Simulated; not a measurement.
The cell is the one relaxed in the Materials Project (mp-10177), not relaxed further here; entries there can be hypothetical.

An input for LaSb and the output that it gave: DFT, r2SCAN, PAW with the program's default frozen-core files, scalar-relativistic.

```yaml
crystal:
  lattice:
    - [4.170496, 0.0, 0.0]
    - [0.0, 4.170496, 0.0]
    - [0.0, 0.0, 3.503707]
  atoms:
    - { symbol: La, position: [0.0, 0.0, 0.0] }
    - { symbol: Sb, position: [0.5, 0.5, 0.5] }
kpoints:
  mp_grid: { grid: [9, 9, 10] }
  band_path:
    path:
      - [0.0, 0.0, 0.0]
      - [0.0, 0.5, 0.0]
      - [0.5, 0.5, 0.0]
      - [0.0, 0.0, 0.0]
      - [0.0, 0.0, 0.5]
      - [0.0, 0.5, 0.5]
      - [0.5, 0.5, 0.5]
      - [0.0, 0.0, 0.5]
      - [0.0, 0.5, 0.0]
    npoints: 8
scf:
  occupations: { method: fermi_dirac, width: 0.08 }
hamiltonian:
  xc: r2scan
  pseudopotentials: { kind: paw }
output:
  forces: true
  stress: true
  eigenvalues: true
  efg: { contact_densities: true }
  populations: true
  bader: true
  dos: { projected: true, de: 0.2, e_range: [-14, 8] }
```

What the program printed:

```
La: projections on atomic orbitals take those of the free atom [Kr 4d10] 4f0 5s2 5p6 5d1 6s2, of charge +0.00 (hamiltonian.pseudopotentials.projection_atoms); the dataset's partial waves leave at most 1.9e-5 of an orbital's norm unspanned inside its sphere
Sb, La: output.efg is read without spin–orbit coupling, which moves field gradients at and beside such atoms by some per cent and up to a factor of two; PAW files take it under magnetization.noncollinear and magnetization.spin_orbit
Engine: dft
Pseudopotentials: kind: paw
Pseudopotential: La, paw, valence charge 11, recommended cutoff 500 eV (meta_gga)
Pseudopotential: Sb, paw, valence charge 15, recommended cutoff 500 eV (meta_gga)
Functional definition: r2SCAN
  parameter k0 = 0.174
  parameter k1 = 0.065
  parameter a1 = 4.9479
  exchange = r2scan_x(k0 = k0, k1 = k1, a1 = a1)
  correlation = r2scan_c
Crystal: 2 atoms, lattice volume = 60.940 Å³
Basis set: ecut = 500 eV, 1557 PW (Γ), exchange–correlation on 128×128×108 points (64 copies of the dense FFT grid, shifted against one another)
Bands: 17, of which v1, the nominal top of the filled ones, is band 13 counted from 1 (12 counted from 0)
Symmetry: 16 space group operations
Space group: P4/mmm (ITA 123), of the structure as read, at distance tolerance 3.9e-5 Å
k-points: 90 of 810
Non-local potential: La, projectors of the file, l = 0: 3, l = 1: 2, l = 2: 2, l = 3: 3
Non-local potential: Sb, projectors of the file, l = 0: 2, l = 1: 2, l = 2: 2, l = 3: 2
PAW form: soft (Blöchl's): semilocal exchange-correlation on the pseudo side does not see the compensation charge
PAW frozen core: La, regenerated for the run's functional (the file was generated under x = pbe(κ = 0.804, μ = 0.2195149727645171), c = pbe(β = 0.06672455060314922))
PAW frozen core: Sb, regenerated for the run's functional (the file was generated under x = pbe(κ = 0.804, μ = 0.2195149727645171), c = pbe(β = 0.06672455060314922))
PAW one-centre angular grid: La, 974 points (default); XC on 160 Gauss nodes
PAW one-centre angular grid: Sb, 590 points (default); XC on 160 Gauss nodes
Initial density: superposition of atomic densities (neutral atoms: chi_scale 0, normalization atom), corrected by the library's trained network
Initial wavefunctions: pseudopotential atomic-orbital guess
Functional: x = r2scan, c = r2scan; τ floored in thin density (d = 2e-4 eV/Å³)
SCF iter   1: F=—  HF=-12766.181300 eV  |F-HF|=—  |Δ(HF+E_count)|=         —  Δρ=9.35e-3  dr2=1.20e-1  dr2_τ=4.38e-3  ethr=1.77e-3  ⟨swp⟩=5.1  Hψ=7224  notcnv=0
preconditioner: auto → Kerker (q_TF=auto, 2.367 Å⁻¹)  [metal: Δε(μ)=0.049 eV  Ē_g=5.881 eV  σ=0.080 eV  W_gap=0.15  n_scr=18 (ndim 8)  ℏωp=13.5 eV  f_vac=0.000  D(μ)=0.87/eV (n_scr^D=4)]
SCF iter   2: F=—  HF=-12766.249195 eV  |F-HF|=—  |Δ(HF+E_count)|=   6.79e-2  Δρ=5.79e-3  dr2=5.28e-2  dr2_τ=4.46e-4  ethr=4.61e-4  ⟨swp⟩=3.3  Hψ=3642  notcnv=0
SCF iter   3: F=—  HF=-12766.241357 eV  |F-HF|=—  |Δ(HF+E_count)|=   7.84e-3  Δρ=1.41e-3  dr2=1.26e-3  dr2_τ=1.51e-4  ethr=2.03e-4  ⟨swp⟩=3.7  Hψ=2908  notcnv=0
SCF iter   4: F=—  HF=-12766.242262 eV  |F-HF|=—  |Δ(HF+E_count)|=   9.05e-4  Δρ=6.03e-4  dr2=3.39e-4  dr2_τ=7.24e-6  ethr=4.84e-6  ⟨swp⟩=2.1  Hψ=3084  notcnv=0
SCF iter   5: F=—  HF=-12766.242498 eV  |F-HF|=—  |Δ(HF+E_count)|=   2.36e-4  Δρ=1.97e-4  dr2=3.44e-5  dr2_τ=2.98e-7  ethr=1.30e-6  ⟨swp⟩=2.3  Hψ=2329  notcnv=0
SCF iter   6: F=—  HF=-12766.242528 eV  |F-HF|=—  |Δ(HF+E_count)|=   3.07e-5  Δρ=6.57e-5  dr2=7.12e-6  dr2_τ=2.83e-8  ethr=1.32e-7  ⟨swp⟩=2.2  Hψ=2480  notcnv=0
SCF iter   7: F=—  HF=-12766.242529 eV  |F-HF|=—  |Δ(HF+E_count)|=   3.80e-7  Δρ=2.08e-5  dr2=4.59e-7  dr2_τ=4.85e-9  ethr=2.74e-8  ⟨swp⟩=2.0  Hψ=2106  notcnv=0
SCF iter   8: F=-12766.242529 eV  HF=-12766.242529 eV  |F-HF|=9.35e-10  |Δ(HF+E_count)|=   2.23e-7  Δρ=4.51e-6  dr2=2.15e-8  dr2_τ=1.20e-10  ethr=3.85e-10  ⟨swp⟩=6.9  Hψ=7928  notcnv=0
SCF 1 converged in 8 iterations: F = -12766.242529 eV  dr2 = 2.15e-8
  greatest PAW one-centre occupation: 0.993 electrons in one spin orbital (limit 2), on the Sb atom at site 1 (counted from 0), in its partial waves of l = 2
NSCF: frozen V_eff on 65 k-points
SCF converged after 8 iterations
Free energy (F): -12766.242529 eV
Harris-Foulkes:  -12766.242529 eV  (|F-HF|=9.35e-10)
Internal energy: -12766.224214 eV  (E = F + TS)
E sigma→0 (E₀):  -12766.233371 eV
Entropy (-TS):   -0.018315 eV (-9.158 meV/atom)
Fermi energy:    12.065678 eV
--- Per-component energies (eV) ---
  E_band       = -185.265516
  E_kinetic    = 399.693419
  E_local      = -1870.796441  (includes V_loc(G=0)·N_el)
  E_nonlocal   = 457.968497
  E_hartree    = 824.538478
  E_xc         = -260.284316
  E_vxc        = -263.927584  (∫ρ·V_xc dr)
  E_paw        = -10041.017929  (= ΣΔE_a)
  E_vpaw       = -572.205189  (= ΣTr[D̂ρ^β])
  E_aug_tail   = -0.000001  (compensation charges beyond the density's cutoff)
  E_vtau       = 14.923786  (kinetic-family band-sum trace: ∫τ·v_τ [+ j·A + Jᵃ·Aᵃ] dr)
  E_ewald      = -2276.900470
  E_core_change = 0.574549  (= ΣΔE_core)
  E_smearing   = -0.018315  (= −TS)
  E_closure    = 0.000000  (closes the sum)
  Σ components = -12766.242529   (vs F -12766.242529, Δ=0.00e0)
--- Forces (eV/Å), atoms counted from 1 ---
  atom   1  La     0.00000000     0.00000000     0.00000000
  atom   2  Sb     0.00000000     0.00000000     0.00000000
  max |Σ_I F_I| component: 1.01e-28 eV/Å
--- Stress (GPa, compression-positive) ---
        0.660596       0.000000       0.000000
        0.000000       0.660596       0.000000
        0.000000       0.000000      -0.993757
  P = ⅓ Tr σ = 0.1091 GPa (1.091 kbar)
--- PAW observables at the nuclei: V_zz in 10²¹ V/m², potentials from the cell's mean, atoms counted from 1 ---
  atom   1  La V_zz =    +7.364812   η = 0.0000   by run symmetry: allowed
            electrostatic potential = -9875.985634 V   contact ρ = 2245792.306587 e/Å³
  atom   2  Sb V_zz =   +27.840014   η = 0.0000   by run symmetry: allowed
            electrostatic potential = -8413.403886 V   contact ρ = 1349222.882259 e/Å³
--- Band table (eV; the first three rows and the last of 90) ---
  k-point 0: bands = ["-22.2422", "-17.2641", "-17.2179", "-17.2179", "-17.1440", "-17.1318", "-5.4553", "-5.4553", "-4.8594", "1.3280", "11.1307", "11.1456", "11.2859", "11.2859", "13.4023", "13.8813", "13.8813"]
  k-point 1: bands = ["-22.2283", "-17.2588", "-17.2196", "-17.2196", "-17.1439", "-17.1316", "-5.4382", "-5.4382", "-5.0121", "1.4758", "11.2187", "11.2430", "11.2430", "11.2438", "12.9476", "13.8714", "13.8714"]
  k-point 2: bands = ["-22.1914", "-17.2451", "-17.2241", "-17.2241", "-17.1434", "-17.1311", "-5.3933", "-5.3933", "-5.3873", "1.8853", "10.4796", "11.0919", "11.0919", "11.4742", "13.0124", "13.8604", "13.8604"]
  k-point 89: bands = ["-22.0565", "-17.2387", "-17.2383", "-17.2042", "-17.1484", "-17.1181", "-6.0736", "-5.5108", "-5.5073", "3.9519", "7.5959", "8.1412", "8.2952", "13.9152", "13.9929", "14.0031", "14.1651"]
--- Löwdin populations: 2 sites ---
  site symbol       q [e]
     0     La     10.7733
     1     Sb     15.1841
  spilling = 0.001639 (of n_electrons = 26.000000)
--- Bader charges: 2 sites ---
  site symbol  charge [e]  shift [e]
     0     La      1.3126     0.0000
     1     Sb     -1.3126     0.0000
  estimated error of the sums over rays = 3.2e-4 e
```

The run behind this (2 atoms in its input) needed 32 s of wall time on one thread (processor not recorded). The program was a development build.
